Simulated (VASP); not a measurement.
Here is a VASP 6.6.1 calculation.

Contents of INCAR:

```
SYSTEM = HgI2
ALGO = Fast
EDIFF = 1E-6
ENCUT = 520
GGA = PE
ISIF = 2
ISMEAR = 0
IVDW = 12
LASPH = .True.
LCHARG = .False.
LREAL = .False.
LWAVE = .False.
NBANDS = 35
NELM = 80
PREC = Accurate
SIGMA = 0.02
```

File KPOINTS:

```
k-points
0
Gamma
  6 6 2
  0 0 0
```

Contents of POSCAR:

```
HgI2
1.0
    4.4121682920      0.0000000000      0.0000000000
    0.0000000000      4.4121682920      0.0000000000
    0.0000000000      0.0000000000     12.3783660826
Hg I
2 4
Direct
    0.0000000000      0.0000000000      0.5000000000
    0.5000000000      0.5000000000      0.0000000000
    0.5000000000      0.0000000000      0.1439474995
    0.5000000000      0.0000000000      0.6439474995
    0.0000000000      0.5000000000      0.3560525005
    0.0000000000      0.5000000000      0.8560525005
```

Potentials or basis: VASP PAW PBE potentials, release 64 (Hg, I).

The run is started by

```sh
$ cat potpaw_PBE.64/Hg/POTCAR potpaw_PBE.64/I/POTCAR > POTCAR
$ mpirun -np 1 vasp_std > vasp.out
```

Question: What does it give for the dispersion energy per atom?

Answer: -0.295 eV.

Question: Estimate the pressure.

Answer: 0.0 GPa.

Question: Predict the band gap on the k mesh.

Answer: 1.07 eV, direct.

Question: Estimate the largest force.

Answer: 0.017 eV/Å.

Forces in eV/Å, atoms in the order of the input:
```
Hg   0.000  0.000  0.000
Hg   0.000  0.000  0.000
I    0.000  0.000  0.017
I    0.000  0.000  0.017
I    0.000  0.000 -0.017
I    0.000  0.000 -0.017
```

Caveat: spin-orbit coupling is left out, which moves the levels of the heavy elements.

Time and hardware: the PBE+D3(BJ) single point behind this (6 atoms in its input) needed 1.7 min (wall time) on one MPI rank of AMD EPYC 9R45 (Zen 5). The host was shared, so the time is rough.
